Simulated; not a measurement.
Ca$_{2}$CuO$_{3}$ in the program, relaxation

input.yaml:

```yaml
crystal:
  lattice:
    - [0.0, 3.72893971, 0.0]
    - [6.0596509, -1.86446986, 1.61128248]
    - [-12.11930181, 0.0, 3.22256496]
  atoms:
    - { symbol: Ca, position: [0.0805, 0.161, 0.4195] }
    - { symbol: Ca, position: [0.5805, 0.161, 0.9195] }
    - { symbol: Ca, position: [0.4195, 0.839, 0.0805] }
    - { symbol: Ca, position: [0.9195, 0.839, 0.5805] }
    - { symbol: O, position: [0.0, 0.0, 0.0] }
    - { symbol: O, position: [0.5, 0.0, 0.5] }
    - { symbol: Cu, position: [0.0, 0.0, 0.5] }
    - { symbol: Cu, position: [0.5, 0.0, 0.0] }
    - { symbol: O, position: [0.1695, 0.339, 0.3305] }
    - { symbol: O, position: [0.6695, 0.339, 0.8305] }
    - { symbol: O, position: [0.3305, 0.661, 0.1695] }
    - { symbol: O, position: [0.8305, 0.661, 0.6695] }
kpoints:
  mp_grid: { grid: [6, 6, 3], shift: [0, 0, 0] }
magnetization:
  spin_polarized: true
scf:
  occupations: { method: fermi_dirac }
  lower_state_search: "off"
hamiltonian:
  pseudopotentials: { kind: paw }
  xc: pbe
  hubbard:
    projectors: all-electron-ortho-atomic
    sites: [{ species: Cu, l: d, u: 5.54, j: 0.76 }]
basis:
  ecutwfc: 420
  fft_grid_basis: typed
relax:
  max_steps: 80
  cell: { p_target: 0.0 }
  f_tol: 0.03
output:
  forces: true
  stress: true
  eigenvalues: true
  bader: true
  populations: true
  elf: true
  write_potential: true
  volumetric_format: npy
  dos:
    e_range: [-12, 8]
    de: 0.05
    projected: { site_lists: { Ca: [Ca], Cu: [Cu], O: [O] } }
checkpoint:
  read: saved_state
```

Run with:

```bash
dft run input.yaml --threads 2 --pin off --max-ram 4096MiB --backend cpu --events-out ev --progress --plain --runs-dir out
```

Origin of the cell: a database entry, scaled a little.

The smearing width isn't typed, so it takes its default of 0.1 eV.

The saved state is a converged single point of the same cell, with its larger moments on O5 up, O6 up, Cu7 up, Cu8 up.

Steps («new basis» is an SCF on plane waves selected anew at the same cell):

```json
{"step": "1", "ΔF (meV/atom)": "0.0", "max force component (eV/Å)": "6.412", "P (GPa)": "24.74", "volume (Å³)": "145.63", "SCF iterations": "11", "step was": "accepted"}
{"step": "2", "ΔF (meV/atom)": "-409.4", "max force component (eV/Å)": "2.821", "P (GPa)": "14.83", "volume (Å³)": "152.40", "SCF iterations": "13", "step was": "accepted"}
{"step": "3", "ΔF (meV/atom)": "-647.5", "max force component (eV/Å)": "1.325", "P (GPa)": "10.29", "volume (Å³)": "157.45", "SCF iterations": "12", "step was": "accepted"}
{"step": "4", "ΔF (meV/atom)": "-797.9", "max force component (eV/Å)": "0.576", "P (GPa)": "7.27", "volume (Å³)": "161.98", "SCF iterations": "12", "step was": "accepted"}
{"step": "5", "ΔF (meV/atom)": "-883.7", "max force component (eV/Å)": "0.329", "P (GPa)": "4.01", "volume (Å³)": "166.98", "SCF iterations": "13", "step was": "accepted"}
{"step": "6", "ΔF (meV/atom)": "-915.2", "max force component (eV/Å)": "0.066", "P (GPa)": "1.47", "volume (Å³)": "170.50", "SCF iterations": "13", "step was": "accepted"}
{"step": "7", "ΔF (meV/atom)": "-911.7", "max force component (eV/Å)": "0.374", "P (GPa)": "-2.30", "volume (Å³)": "174.57", "SCF iterations": "13", "step was": "rejected"}
{"step": "8", "ΔF (meV/atom)": "-915.6", "max force component (eV/Å)": "0.026", "P (GPa)": "0.16", "volume (Å³)": "172.03", "SCF iterations": "17", "step was": "accepted"}
{"step": "9", "ΔF (meV/atom)": "-915.6", "max force component (eV/Å)": "0.002", "P (GPa)": "0.00", "volume (Å³)": "172.17", "SCF iterations": "8", "step was": "accepted"}
{"step": "10", "ΔF (meV/atom)": "-1010.0", "max force component (eV/Å)": "0.076", "P (GPa)": "6.53", "volume (Å³)": "172.17", "SCF iterations": "15", "step was": "new basis"}
{"step": "11", "ΔF (meV/atom)": "-1046.0", "max force component (eV/Å)": "0.073", "P (GPa)": "4.60", "volume (Å³)": "177.47", "SCF iterations": "12", "step was": "accepted"}
{"step": "12", "ΔF (meV/atom)": "-1075.8", "max force component (eV/Å)": "0.104", "P (GPa)": "2.36", "volume (Å³)": "184.86", "SCF iterations": "14", "step was": "accepted"}
{"step": "13", "ΔF (meV/atom)": "-1089.5", "max force component (eV/Å)": "0.091", "P (GPa)": "0.89", "volume (Å³)": "191.54", "SCF iterations": "13", "step was": "accepted"}
{"step": "14", "ΔF (meV/atom)": "-1088.9", "max force component (eV/Å)": "0.161", "P (GPa)": "-0.46", "volume (Å³)": "198.23", "SCF iterations": "11", "step was": "accepted"}
{"step": "15", "ΔF (meV/atom)": "-1091.0", "max force component (eV/Å)": "0.026", "P (GPa)": "-0.13", "volume (Å³)": "196.04", "SCF iterations": "12", "step was": "accepted"}
{"step": "16", "ΔF (meV/atom)": "-1091.1", "max force component (eV/Å)": "0.002", "P (GPa)": "0.00", "volume (Å³)": "195.85", "SCF iterations": "12", "step was": "accepted"}
{"step": "17", "ΔF (meV/atom)": "-1111.2", "max force component (eV/Å)": "0.007", "P (GPa)": "1.04", "volume (Å³)": "195.85", "SCF iterations": "15", "step was": "new basis"}
{"step": "18", "ΔF (meV/atom)": "-1114.7", "max force component (eV/Å)": "0.028", "P (GPa)": "1.40", "volume (Å³)": "197.89", "SCF iterations": "13", "step was": "accepted"}
{"step": "19", "ΔF (meV/atom)": "-1117.1", "max force component (eV/Å)": "0.033", "P (GPa)": "0.45", "volume (Å³)": "204.12", "SCF iterations": "13", "step was": "accepted"}
{"step": "20", "ΔF (meV/atom)": "-1116.2", "max force component (eV/Å)": "0.024", "P (GPa)": "-0.17", "volume (Å³)": "209.05", "SCF iterations": "13", "step was": "accepted"}
{"step": "21", "ΔF (meV/atom)": "-1116.6", "max force component (eV/Å)": "0.006", "P (GPa)": "0.01", "volume (Å³)": "208.27", "SCF iterations": "10", "step was": "accepted"}
{"step": "22", "ΔF (meV/atom)": "-1121.4", "max force component (eV/Å)": "0.006", "P (GPa)": "0.16", "volume (Å³)": "208.27", "SCF iterations": "11", "step was": "new basis"}
{"step": "23", "ΔF (meV/atom)": "-1121.4", "max force component (eV/Å)": "0.007", "P (GPa)": "0.07", "volume (Å³)": "211.02", "SCF iterations": "11", "step was": "accepted"}
{"step": "24", "ΔF (meV/atom)": "-1121.1", "max force component (eV/Å)": "0.001", "P (GPa)": "0.02", "volume (Å³)": "212.57", "SCF iterations": "12", "step was": "accepted"}
{"step": "25", "ΔF (meV/atom)": "-1121.1", "max force component (eV/Å)": "0.001", "P (GPa)": "0.00", "volume (Å³)": "212.90", "SCF iterations": "14", "step was": "accepted"}
{"step": "26", "ΔF (meV/atom)": "-1122.2", "max force component (eV/Å)": "0.001", "P (GPa)": "0.02", "volume (Å³)": "212.90", "SCF iterations": "11", "step was": "new basis"}
{"step": "27", "ΔF (meV/atom)": "-1122.0", "max force component (eV/Å)": "0.006", "P (GPa)": "0.03", "volume (Å³)": "213.98", "SCF iterations": "12", "step was": "accepted"}
{"step": "28", "ΔF (meV/atom)": "-1122.0", "max force component (eV/Å)": "0.003", "P (GPa)": "-0.02", "volume (Å³)": "214.28", "SCF iterations": "12", "step was": "accepted"}
{"step": "29", "ΔF (meV/atom)": "-1122.2", "max force component (eV/Å)": "0.003", "P (GPa)": "-0.01", "volume (Å³)": "214.28", "SCF iterations": "9", "step was": "new basis"}
```

The starting structure.

Space group Immm (No. 71); the run's cell has a = 3.729 Å, b = 6.542 Å, c = 12.540 Å, α = 146.30°, β = 90.00°, γ = 106.56°. Shortest distances: Cu–O 1.86 Å, Ca–Cu 1.95 Å, Ca–O 2.16 Å, O–O 2.53 Å, Ca–Ca 3.22 Å, Cu–Cu 3.22 Å.

The relaxed structure.

Space group Immm (No. 71); the run's cell has a = 3.428 Å, b = 9.762 Å, c = 19.215 Å, α = 157.87°, β = 90.00°, γ = 100.11°. Shortest distances: Cu–O 1.71 Å, Ca–O 2.33 Å, O–O 3.24 Å, Ca–Ca 3.30 Å, Cu–Cu 3.30 Å, Ca–Cu 3.50 Å.

```
CELL_PARAMETERS angstrom
0.00000 3.42765 0.00000
9.46672 -1.71383 1.65386
-18.93041 0.00000 3.29634
ATOMIC_POSITIONS crystal
Ca 0.09264 0.18527 0.40765
Ca 0.59264 0.18527 0.90765
Ca 0.40736 0.81473 0.09235
Ca 0.90736 0.81473 0.59235
O 0.00000 0.00000 0.00000
O 0.50000 0.00000 0.50000
Cu 0.00000 0.00000 0.50000
Cu 0.50000 0.00000 0.00000
O 0.15394 0.30788 0.34580
O 0.65394 0.30788 0.84580
O 0.34606 0.69212 0.15420
O 0.84606 0.69212 0.65420
```

- Free energy lowered by: 1122.2 meV/atom
- Volume change: 47.13 %
- Final pressure: -0.01 GPa
- Relaxation steps listed: 29
- Gap on the mesh: none (metal)
- Site moments at the end (small spheres, which read low): O5 +0.4, O6 +0.4 μB
- Total moment: 1.59 μB

Caveats: no dispersion correction, so spacings can come out too large where layers or molecules are weakly bound; the database entry stands far from equilibrium and may be faulty; the k mesh is coarse if the cell is a metal; the magnetic state was chosen at the start cell and may not be the lowest after relaxing; the relaxation held the start's symmetry, so the end may be a saddle point.

Time: 19 min on 2 threads of Arm Neoverse V2, with other jobs on the host, peak memory 1.4 GiB, from a saved density.
